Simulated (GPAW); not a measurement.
# InP (F-43m) in GPAW: settings compared, part 3 of 3

GPAW 26.7.0. Earlier steps stand in the parts before.

### 5 Optical spectrum, RPBE (cell strained at random at fixed volume)

Input file run.py:

```python
from ase.dft.bandgap import bandgap
from ase.io import read, write
from gpaw import GPAW, PW
from gpaw.response.df import DielectricFunction

atoms = read('POSCAR')

calc = GPAW(mode=PW(500),
            xc='RPBE',
            kpts={'size': (7, 6, 6), 'gamma': True},
            occupations={'name': 'fermi-dirac', 'width': 0.001},
            nbands=18,
            convergence={'density': 1e-06},
            maxiter=150,
            txt='gpaw.txt')
atoms.calc = calc
energy = atoms.get_potential_energy()
calc.write('gs.gpw')
write('result.traj', atoms)
print(f'Energy: {energy:.6f} eV')
print('Fermi level:', round(calc.get_fermi_level(), 4), 'eV')
print(f'Gap: {bandgap(calc)[0]:.4f} eV, direct: {bandgap(calc, direct=True)[0]:.4f} eV')

dense = calc.fixed_density(kpts={'size': (11, 11, 11), 'gamma': True},
                           nbands=39, convergence={'bands': 33},
                           update_fermi_level=True, txt='dense.txt')
dense.write('dense.gpw', mode='all')

df = DielectricFunction('dense.gpw', frequencies={'type': 'nonlinear', 'domega0': 0.05, 'omega2': 10},
                        eta=0.1, ecut=50, nbands=33, eshift=0.5, intraband=False, txt='df.txt')
for direction in ['x', 'y', 'z']:
    df.get_dielectric_function(xc='Bootstrap', direction=direction, filename=f'df_{direction}.csv')
    e0, e = df.get_macroscopic_dielectric_constant(xc='Bootstrap', direction=direction)
    print(f'{direction}: static eps {e0:.4f} without, {e:.4f} with local fields')
```

Input file POSCAR:

```
InP
1.0
    0.1071420000      2.9811570000      2.9189400000
    2.9713310000      0.0446290000      2.9814520000
    2.9435950000      3.0159340000      0.0723650000
In P
1 1
Direct
    0.0000000000      0.0000000000      0.0000000000
    0.7500000000      0.7500000000      0.7500000000
```

Potentials or basis: the program's PAW data sets (release 1.2.1) made for this functional, pw.

Launch:

```bash
$ OMP_NUM_THREADS=1 python run.py
```

gpaw.txt:

```text
__  _  _
 | _ |_)|_||  |
 |__||  | ||/\| - 26.7.0

Input parameters:
  mode=PW(ecut=500.0),
  convergence={'density': 1e-06},
  kpts=MonkhorstPack(size=(7, 6, 6), gamma=True),
  maxiter=150,
  nbands=18,
  occupations=Occupations(name='fermi-dirac', width=0.001),
  xc=XC(name='RPBE')

Diagonalizing LCAO Hamiltonian
Converting LCAO to pw mode

                     P

       In

Atoms  # Å, Bohr magnetons
|   | symbol |        x |        y |        z |    initial magnetic moments |
|---|--------|----------|----------|----------|-----------------------------|
| 0 |     In | 0.000000 | 0.000000 | 0.000000 | ( 0.0000,  0.0000,  0.0000) |
| 1 |      P | 4.516551 | 4.531290 | 4.479568 | ( 0.0000,  0.0000,  0.0000) |

Unit cell  # Å
| periodic |        x |        y |        z |  lengths |    angles |
|----------|----------|----------|----------|----------|-----------|
|      yes | 0.107142 | 2.981157 | 2.918940 | 4.173606 | 59.156179 |
|      yes | 2.971331 | 0.044629 | 2.981452 | 4.209496 | 57.246132 |
|      yes | 2.943595 | 3.015934 | 0.072365 | 4.214955 | 58.597793 |

Number of symmetries: 1
Symmetry operations  # r_c * U_cc + t_c -> r_c
|   | kind |            matrix            |
|---|------|------------------------------|
| 0 |  E   |  1, 0, 0,  0, 1, 0,  0, 0, 1 |

BZ-sampling:
  Number of BZ points: 252
  Number of IBZ points: 128

  Monkhorst-Pack size: [7, 6, 6]
  Monkhorst-Pack shift: [0.0, 0.08333333333333333, 0.08333333333333333]

K-points  # in reciprocal-cell coordinates
|     |                                coordinates |     weight |
|-----|--------------------------------------------|------------|
|   0 | (  0.00000000,   0.00000000,   0.00000000) | 0.00396825 |
|   1 | (  0.00000000,   0.00000000,   0.16666667) | 0.00793651 |
|   2 | (  0.00000000,   0.00000000,   0.33333333) | 0.00793651 |
|   3 | (  0.00000000,   0.00000000,   0.50000000) | 0.00396825 |
|   4 | (  0.00000000,   0.16666667,  -0.33333333) | 0.00793651 |
|   5 | (  0.00000000,   0.16666667,  -0.16666667) | 0.00793651 |
|   6 | (  0.00000000,   0.16666667,   0.00000000) | 0.00793651 |
|   7 | (  0.00000000,   0.16666667,   0.16666667) | 0.00793651 |
|   8 | (  0.00000000,   0.16666667,   0.33333333) | 0.00793651 |
|   9 | (  0.00000000,   0.16666667,   0.50000000) | 0.00793651 |
| ... |                                            |            |
| 127 | (  0.42857143,   0.50000000,   0.50000000) | 0.00793651 |

Plane wave coefficients: 1297
Cutoff: 500.0 eV

Spin-components: 1 (collinear spins)
Bands:           18
Projectors:      11
Spin-degeneracy: 2
Datatype:        complex128

Density:
  Valence electrons: 18.0
  Components: 1
  Grid points: [24 24 24]
  Charge: 0.0  # |e|

Potential:
  Grid points: [24 24 24]

species:
  In:
    name:    Indium
    Z:       49.0
    valence: 13
    core:    36
    charge:  0.0  # [|e|]
    compensation charges:
      type: gauss
      rc: 0.36  # [Å]
      lmax: 2
    cutoffs:
      filter: 2.09  # [Å]
      core: 2.48  # [Å]
    projectors
    | kind |    occ | energy [eV] | rcut [Å] |
    |------|--------|-------------|----------|
    |   5s |  2.000 |      -8.122 |    1.185 |
    |   5p |  1.000 |      -2.465 |    1.244 |
    |   4d | 10.000 |     -18.638 |    1.148 |
    |    s |        |      19.089 |    1.185 |
    |    p |        |      24.746 |    1.244 |
    |    d |        |       8.573 |    1.148 |

    Using partial waves for In as LCAO basis

  P:
    name:    Phosphorus
    Z:       15.0
    valence: 5
    core:    10
    charge:  0.0  # [|e|]
    compensation charges:
      type: gauss
      rc: 0.30  # [Å]
      lmax: 2
    cutoffs:
      filter: 1.69  # [Å]
      core: 1.81  # [Å]
    projectors
    | kind |    occ | energy [eV] | rcut [Å] |
    |------|--------|-------------|----------|
    |   3s |  2.000 |     -13.955 |    0.953 |
    |   3p |  3.000 |      -5.495 |    0.953 |
    |    s |        |      13.257 |    0.953 |
    |    p |        |      21.717 |    0.953 |
    |    d |        |       0.000 |    0.953 |

    Using partial waves for P as LCAO basis

Reference energy: -169290.707259  # eV

eigensolver:
  PPCG
  Converge bands: occupied
  niter=2

density mixing:
  MSR1-Mixer
  Pratt-step length: 0.05
  Maximum mixing coefficient: 0.75
  Old densities: 10
  SVD Regularization: 0.005
  Good broyden scale: 1.0
  Trust region scale: 1.0
  Backstep threshold: 4.0
  History deletion threshold: 6.0
  Fourier metric: weight=20.0, sigma=0.015

occupation numbers:
  Fermi-Dirac:
    width: 0.0010  # eV

poisson solver:
  ecut: 4000.0  # eV

xc functional:
  name: RPBE with 2 nearest neighbor stencil

convergence criteria:
- Maximum integral of absolute [dens]ity change: 1e-06 electrons / valence electron
- Maximum [total energy] change in last 3 cyles: 0.0005 eV / valence electron
- Maximum integral of absolute [eigenst]ate change: 4e-08 eV^2 / valence electron
maximum number of iterations: 150

SCF iterations
|iter     | |      energy | eigst |  dens |
|---------|-|-------------|-------|-------|
|iter:   1| |   -8.221903 | -0.37 |       |
|iter:   2| |   -8.141990 | -2.28 | -1.10 |
|iter:   3| |   -7.858621 | -1.72 | -1.14 |
|iter:   4| |   -7.862060 | -3.15 | -1.74 |
|iter:   5| |   -7.862972c| -3.88 | -2.21 |
|iter:   6| |   -7.863075c| -5.23 | -2.99 |
|iter:   7| |   -7.863094c| -6.17 | -3.45 |
|iter:   8| |   -7.863094c| -7.55c| -4.35 |
|iter:   9| |   -7.863094c| -7.74c| -4.86 |
|iter:  10| |   -7.863094c| -8.44c| -5.54 |
|iter:  11| |   -7.863094c| -9.30c| -6.27c|

Converged in 11 steps
Energy contributions relative to reference atoms: (reference = -169290.707259)

Energy contributions:
  Kinetic:          24.663179
  Coulomb:         -22.410776
  Zero:              0.162575
  External:          0.000000
  Xc:              -10.278072
  Entropy:          -0.000000
  Spinorbit:         0.000000
  ----------------------------
  Free energy:      -7.863094
  Extrapolated:     -7.863094

dipole moment: (-17.325419, -17.261035, -17.120393)  # |e|*Ang

Fermi level: 5.671
Eigenvalues  # (at kpt = [0.000, 0.000, 0.000])
| band index |      eig [eV] | occ [0-2] |
|------------|---------------|-----------|
|          0 |        -9.125 |     2.000 |
|          1 |        -9.112 |     2.000 |
|          2 |        -9.093 |     2.000 |
|          3 |        -8.957 |     2.000 |
|          4 |        -8.955 |     2.000 |
|          5 |        -6.473 |     2.000 |
[... 10 lines left out ...]
|         16 |        16.047 |     0.000 |
|         17 |        16.401 |     0.000 |

Gap: 0.682 eV
Transition (v -> c):
  (s=0, k=0, n=8, [0.00, 0.00, 0.00]) -> (s=0, k=0, n=9, [0.00, 0.00, 0.00])
No difference between direct/indirect transitions
# Writing to gs.gpw (mode='')
```

stdout:

```text
Energy: -7.863094 eV
Fermi level: 5.6712 eV
Gap: 0.6819 eV, direct: 0.6819 eV
x: static eps 10.1020 without, 10.0416 with local fields
y: static eps 10.0726 without, 9.9576 with local fields
z: static eps 10.0854 without, 10.0191 with local fields
```

df.txt:

```text
NonLinearFrequencyDescriptor(from 0.000 to 47.884 eV, 322 points)
NonLinearFrequencyDescriptor(from 0.000 to 47.884 eV, 322 points)

Calculating chi0 body with:
    Ground state adapter containing:
    Number of spins: 1
    Number of kpoints: 1331
    Number of irreducible kpoints: 666
    Number of completely occupied states: 9
[... 61 lines left out ...]
1 alpha = (-0.010981013303732287+2.372997412351028e-19j)
2 alpha = (-0.011077848285865706-4.296853622560228e-19j)
Self consistent fxc finished in 2 iterations !
Calculating Bootstrap kernel
0 alpha = (-0.011964770963995475-4.329277274042003e-19j)
1 alpha = (-0.010898283905785225-3.69312937176122e-21j)
2 alpha = (-0.010994288442938765-2.631009177880107e-19j)
Self consistent fxc finished in 2 iterations !
Calculating Bootstrap kernel
0 alpha = (-0.011964770963995475-4.329277274042003e-19j)
1 alpha = (-0.010898283905785225-3.69312937176122e-21j)
2 alpha = (-0.010994288442938765-2.631009177880107e-19j)
Self consistent fxc finished in 2 iterations !
```

Wall time 16 min (1 thread of Arm Neoverse V2, shared host); peak memory 1.2 GiB.

Results:

```
Free energy            : -7.8631 eV
Band gap on the k mesh : 0.68 eV, direct
```

Dielectric function (mean over the directions given):
| energy (eV) | real part | imaginary part |
| --- | --- | --- |
| 0.25 | 10.07 | 0.06 |
| 0.67 | 10.55 | 0.20 |
| 1.15 | 11.91 | 2.38 |
| 1.66 | 10.65 | 1.00 |
| 2.18 | 10.74 | 3.97 |
| 2.66 | 13.50 | 7.03 |
| 3.17 | 9.57 | 10.28 |
| 3.56 | 9.38 | 10.50 |
| 4.03 | 7.17 | 8.67 |
| 4.51 | 8.75 | 14.55 |
| 5.01 | -1.34 | 12.18 |
| 5.53 | -4.58 | 11.37 |
| 6.07 | -2.98 | 6.98 |
| 6.55 | -2.78 | 5.76 |
| 6.87 | -2.78 | 5.70 |
| 7.38 | -3.44 | 3.93 |
| 7.90 | -2.49 | 3.08 |
| 8.43 | -2.33 | 2.15 |
| 8.89 | -1.90 | 2.32 |
| 9.47 | -1.63 | 1.92 |
| 9.76 | -1.73 | 1.56 |
| 10.26 | -1.12 | 1.32 |
| 10.78 | -1.29 | 1.29 |
| 11.31 | -1.01 | 0.99 |
| 11.85 | -0.78 | 0.69 |
| 12.30 | -0.65 | 0.67 |
| 12.77 | -0.47 | 0.56 |
| 13.24 | -0.32 | 0.51 |
| 13.72 | -0.22 | 0.51 |
| 14.22 | -0.20 | 0.50 |
| 14.73 | -0.08 | 0.35 |
| 15.26 | 0.04 | 0.34 |
| 15.80 | 0.15 | 0.28 |
| 16.21 | 0.28 | 0.31 |
| 16.78 | 0.31 | 0.37 |
| 17.36 | 0.29 | 0.39 |
| 17.96 | 0.35 | 0.34 |
| 18.58 | 0.36 | 0.30 |
| 19.22 | 0.41 | 0.32 |
| 19.87 | 0.45 | 0.32 |

Caveat: with so narrow a direct gap the onset needs a denser k mesh; the long-wavelength limit can be off by a per cent or two; independent-particle spectra lack excitons; spin-orbit coupling is left out, which moves the levels of the heavy elements; an odd mesh through Γ misses points on the zone boundary, where band edges often lie.

### 6 Summary

| task | level | potentials or basis | spin | cell | k mesh | cutoff (eV) | smearing | band path | band points | spin axis theta (degrees) | spin axis phi (degrees) | response ecut | gap on the mesh (eV) |
| --- | --- | --- | --- | --- | --- | --- | --- | --- | --- | --- | --- | --- | --- |
| equation of state | MS2 | GPAW PAW data sets (gpaw-data 1.2.1), pw | off | as given | 6 × 6 × 6 | 600 | fermi-dirac 0.05 eV | - | - | - | - | - | - |
| band structure | r4SCAN | GPAW PAW data sets (gpaw-data 1.2.1), pw | SOC, no magnetisation | as given | 6 × 6 × 6 | 600 | fermi-dirac 0.05 eV | GXWKGLUWLK,UX | 80 | 0 | 0 | - | 1.03 |
| dielectric tensor | RPBE | the program's PAW data sets (release 1.2.1) made for this functional, pw | off | cell strained at random at fixed volume | 7 × 6 × 6 | 500 | fermi-dirac 0.001 eV | - | - | - | - | 80 eV | 0.68 |
| optical spectrum | RPBE | the program's PAW data sets (release 1.2.1) made for this functional, pw | off | cell strained at random at fixed volume | 7 × 6 × 6 | 500 | fermi-dirac 0.001 eV | - | - | - | - | 50 eV | 0.68 |

Caveats: the long-wavelength limit can be off by a per cent or two (some runs); spin-orbit coupling is left out, which moves the levels of the heavy elements (some runs); an odd mesh through Γ misses points on the zone boundary, where band edges often lie (some runs); spin-orbit coupling was added after a scalar SCF, so levels and gaps hold it while energy, forces, pressure and moments don't (some runs); this program's spin-orbit splittings come out too wide for heavy elements (some runs).

Total energies depend on the potentials used, so only differences within one code and one set of settings carry meaning.

### 7 How close it comes

Step 3. Against the measured gap of InP, 1.4236 eV (direct; 1.6 K; a printed reference work, data compilation), the calculated 1.03 eV is off by -0.39 eV. The value is that of r4SCAN, without temperature or zero-point motion.
